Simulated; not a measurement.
**Gradients around a point defect in ScF3 with Zr replacing Sc**

Defect: Zr replacing Sc, cell charge +1, 32 atoms; a supercell of ScF3 (space group R-3c) built from a COD entry (perhaps calculated rather than measured), with the ions relaxed around the defect (PBE).

```cif
data_ZrSc7F24
_symmetry_space_group_name_H-M 'R-3:H'
_symmetry_Int_Tables_number 148
_cell_length_a 10.4889
_cell_length_b 10.4889
_cell_length_c 14.1092
_cell_angle_alpha 90.000
_cell_angle_beta 90.000
_cell_angle_gamma 120.000
loop_
_atom_site_label
_atom_site_type_symbol
_atom_site_symmetry_multiplicity
_atom_site_Wyckoff_symbol
_atom_site_fract_x
_atom_site_fract_y
_atom_site_fract_z
Zr Zr 3 b 0.0000 0.0000 0.5000
Sc2 Sc 9 d 0.8333 0.1667 0.1667
Sc5 Sc 3 a 0.0000 0.0000 0.0000
Sc6 Sc 9 e 0.1667 0.8333 0.3333
F9 F 18 f 0.8370 0.9861 0.4168
F10 F 18 f 0.0011 0.8110 0.7472
F11 F 18 f 0.8346 0.4766 0.4166
F12 F 18 f 0.3273 0.9748 0.4196
```

One atom of each set is listed; the run and its k-mesh use a cell of 32 atoms with edges of 7.67, 7.67, 7.67 Å.

Level of theory: DFT, PBE, plane waves and PAW, scalar-relativistic, 420 eV cutoff, Γ-centred 3×3×3 k-points, Fermi–Dirac smearing 0.01 eV, cell charge +1.

C_Q = eQV_zz/h, which is 24.18 MHz for Q = 1 b and V_zz = 10²¹ V/m²; η = (V_xx − V_yy)/V_zz.

Moments used: Q(91Zr) = -176.0 mb; Q(45Sc) = -220.0 mb. A dash for C_Q marks nuclei without such a moment.

The last gradient column comes from a run on the pure host: its own cell of 8 atoms at the same lattice, PBE, 8×8×8 k-points, ions relaxed with PBE. Small differences can come from the two k-meshes. Its pressure is 3 GPa.

(1) What gradients do the nuclei at and around the defect feel?

Results:

(1) The run is not spin-polarised.

```tsv
site	atoms alike	distance (Å)	V_zz (10²¹ V/m²)	η	C_Q (MHz)	V_zz (η) in the pure host
Zr	1	0.00	-1.16	0.00	4.94	Sc -0.38 (0.00)
F9	6	2.02	5.28	0.26	–	5.37 (0.21)
F12	6	3.75	5.35	0.29	–	5.37 (0.21)
Sc6	3	3.83	3.66	0.10	-19.5	-0.38 (0.00)
F10	6	4.01	5.36	0.31	–	5.37 (0.21)
F11	6	5.00	5.23	0.22	–	5.37 (0.21)
Sc2	3	5.24	-1.51	0.24	8.04	-0.38 (0.00)
Sc5	1	6.50	-0.30	0.00	1.61	-0.38 (0.00)
```

Against the pure host, among the host's own atoms, the gradient tensor moves most on Sc6 at 3.83 Å, by 3.65 along its most changed direction (V_zz from -0.38 to 3.66, now along another axis); on Sc5, the farthest listed (6.50 Å), it moves by 0.08. On Sc6 and Sc2 the largest value lies along another axis than in the host, so the two V_zz can't be compared directly.

The impurity has 6 F at 2.02 Å.

The defect repeats with the cell of 32 atoms, so it feels its images. Sc6, Sc2 and Sc5 lie about as near to a second image as to the first, so V_zz and η there (zeros too) aren't those beside a lone defect. The relaxation keeps the site symmetry -3 of the start, so the impurity can't leave its site; a start off the site could end lower. A uniform background compensates the cell's charge. Without spin–orbit coupling (the program notes it for Zr) the gradients can shift by some per cent, and by up to a factor of two, as the program warns.

Of two timed runs behind this (inputs of 8 to 32 atoms), the shorter took 59 s of wall time and the longer 4.5 min, on one thread of Arm Neoverse V1 or Intel Xeon at 2.5 GHz (Skylake/Cascade Lake). Launch command: `dft run input.yaml --threads 1 --pin off --max-ram 3072MiB --backend cpu --events-out ev --progress --plain --runs-dir out`. The machines were shared, and the program was a development build.
